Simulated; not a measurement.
Input file:

```yaml
crystal:
  lattice:
    - [0.0, 3.6678740979, 3.6678740979]
    - [3.7245388882, 0.0, 3.6678740979]
    - [3.7245388882, 3.6678740979, 0.0]
  atoms:
    - { symbol: Sc, position: [0.4990208938, 0.5009791062, 0.5009791062] }
    - { symbol: Sc, position: [0.7490208938, 0.7509791062, 0.7509791062] }
    - { symbol: Al, position: [0.1190307974, 0.1265467048, 0.122474189] }
    - { symbol: Al, position: [0.6319483088, 0.122474189, 0.1265467048] }
    - { symbol: Al, position: [0.1234532952, 0.6180516912, 0.1309692026] }
    - { symbol: Al, position: [0.127525811, 0.1309692026, 0.6180516912] }
basis:
  ecutwfc: 420
kpoints:
  mp_grid: { grid: [8, 8, 8] }
hamiltonian:
  xc: pbe
scf:
  occupations: { method: gaussian, width: 0.1 }
output:
  forces: true
  stress: true
  eigenvalues: true
  populations: true
```

Command:
```bash
dft run input.yaml --threads 1 --pin off --max-ram 1331MiB --backend cpu --events-out ev --progress --plain --runs-dir out
```

All numbers below come from DFT PBE, scalar-relativistic, plane waves, PAW.

Abridged output:

```
Pseudopotentials: kind: paw
Pseudopotential: Sc, paw, valence charge 11, recommended cutoff 420 eV (normal)
Pseudopotential: Al, paw, valence charge 3, recommended cutoff 420 eV (normal)
Functional definition: PBE
Crystal: 6 atoms, lattice volume = 100.215 Å³
Basis set: ecut = 420 eV, 1941 PW (Γ), exchange–correlation on 72×72×72 points (8 copies of the dense FFT grid, shifted against one another)
Bands: 23, of which v1, the nominal top of the filled ones, is band 17 counted from 1 (16 counted from 0)
Symmetry: 4 space group operations
Space group: I41 (ITA 80), of the structure as read, at distance tolerance 4.6e-5 Å
k-points: 78 of 512 (time reversal used)
Initial density: superposition of atomic densities (neutral atoms: chi_scale 0, normalization atom), corrected by the library's trained network
Initial wavefunctions: pseudopotential atomic-orbital guess
Functional: x = pbe(κ = 0.804, μ = 0.21951497), c = pbe(β = 0.06672455)
SCF iter   1: F=—  HF=-6424.260221 eV  |F-HF|=—  |Δ(HF+E_count)|=         —  Δρ=2.10e-3  dr2=1.01e-2  ethr=1.77e-3  ⟨swp⟩=6.1  Hψ=9438  notcnv=0
SCF iter   2: F=—  HF=-6424.258563 eV  |F-HF|=—  |Δ(HF+E_count)|=   1.66e-3  Δρ=1.06e-3  dr2=2.48e-3  ethr=2.98e-5  ⟨swp⟩=1.2  Hψ=2443  notcnv=0
SCF iter   3: F=—  HF=-6424.258180 eV  |F-HF|=—  |Δ(HF+E_count)|=   3.83e-4  Δρ=2.38e-4  dr2=4.41e-5  ethr=7.31e-6  ⟨swp⟩=2.0  Hψ=2219  notcnv=0
SCF iter   4: F=—  HF=-6424.258113 eV  |F-HF|=—  |Δ(HF+E_count)|=   6.64e-5  Δρ=6.33e-5  dr2=5.72e-6  ethr=1.30e-7  ⟨swp⟩=2.9  Hψ=3072  notcnv=0
SCF iter   5: F=—  HF=-6424.258112 eV  |F-HF|=—  |Δ(HF+E_count)|=   8.26e-7  Δρ=1.01e-5  dr2=1.24e-7  ethr=1.68e-8  ⟨swp⟩=2.0  Hψ=2238  notcnv=0
SCF iter   6: F=-6424.258112 eV  HF=-6424.258112 eV  |F-HF|=9.13e-10  |Δ(HF+E_count)|=   1.76e-8  Δρ=1.84e-6  dr2=3.13e-9  ethr=2.94e-10  ⟨swp⟩=7.2  Hψ=6804  notcnv=0
SCF 1 converged in 6 iterations: F = -6424.258112 eV  dr2 = 3.13e-9
SCF converged after 6 iterations
Free energy (F): -6424.258112 eV
Harris-Foulkes:  -6424.258112 eV  (|F-HF|=9.13e-10)
Internal energy: -6424.235118 eV  (E = F + TS)
E sigma→0 (E₀):  -6424.246615 eV
Entropy (-TS):   -0.022995 eV (-3.832 meV/atom)
Fermi energy:    9.845652 eV
--- Per-component energies (eV) ---
  E_band       = -257.959758
  E_kinetic    = 624.667348
  E_local      = -1893.077492  (includes V_loc(G=0)·N_el)
  E_nonlocal   = 209.296284
  E_hartree    = 715.470387
  E_xc         = -372.711251
  E_vxc        = -380.868374  (∫ρ·V_xc dr)
  E_paw        = -3782.521471  (= ΣΔE_a)
  E_vpaw       = -248.918654  (= ΣTr[D̂ρ^β])
  E_aug_tail   = 0.000010  (compensation charges beyond the density's cutoff)
  E_ewald      = -1925.358932
  E_smearing   = -0.022995  (= −TS)
--- Forces (eV/Å), atoms counted from 1 ---
  atom   1  Sc    -0.01295400     0.00000000     0.00000000
  atom   2  Sc    -0.01295400     0.00000000     0.00000000
  atom   3  Al     0.00647707     0.43930812     0.31519083
  atom   4  Al     0.00647707    -0.43930812    -0.31519083
  atom   5  Al     0.00647707    -0.31519083     0.43930812
  atom   6  Al     0.00647707     0.31519083    -0.43930812
--- Stress (GPa, compression-positive) ---
        7.008873       0.000000       0.000000
        0.000000      10.113639       0.000000
        0.000000       0.000000      10.113639
  P = ⅓ Tr σ = 9.0787 GPa (90.787 kbar)
--- Band table (eV; the first three rows and the last of 78) ---
  k-point 0: bands = ["-39.2548", "-39.2009", "-17.9700", "-17.9633", "-17.9633", "-17.8294", "-17.8287", "-17.8287", "-0.1800", "5.6984", "7.1997", "7.2248", "7.2248", "7.3521", "7.4699", "7.4699", "8.0045", "8.0849", "10.3156", "12.0227", "12.2560", "12.2560", "12.8262"]
  k-point 1: bands = ["-39.2533", "-39.2025", "-17.9718", "-17.9661", "-17.9643", "-17.8297", "-17.8265", "-17.8260", "-0.0585", "5.1777", "6.6214", "6.8323", "6.8984", "7.5522", "7.5949", "8.2946", "8.4162", "8.4281", "10.7597", "11.7964", "12.1556", "12.2712", "12.7638"]
  k-point 2: bands = ["-39.2492", "-39.2066", "-17.9770", "-17.9723", "-17.9660", "-17.8310", "-17.8206", "-17.8200", "0.2923", "4.1317", "6.2617", "6.4228", "6.5054", "7.7014", "7.7477", "8.9699", "9.0134", "9.3845", "11.0237", "11.8056", "12.1358", "12.2278", "12.5895"]
  k-point 77: bands = ["-39.2278", "-39.2278", "-18.0016", "-18.0016", "-17.8979", "-17.8979", "-17.7968", "-17.7968", "2.1276", "2.1276", "4.7597", "4.7597", "8.1987", "8.1987", "8.2431", "8.2431", "10.3456", "10.3456", "10.9862", "10.9862", "11.8343", "11.8343", "13.3280"]
--- Löwdin populations: 6 sites ---
  site symbol q [e]
     0     Sc     10.3716
     1     Sc     10.3716
     2     Al      3.2562
     3     Al      3.2562
     4     Al      3.2562
     5     Al      3.2562
  spilling = 0.006827 (of n_electrons = 34.000000)
```

The run converged.

The run took 36 s on 1 thread of Arm Neoverse N1, with other jobs on the host, peak memory 0.43 GiB.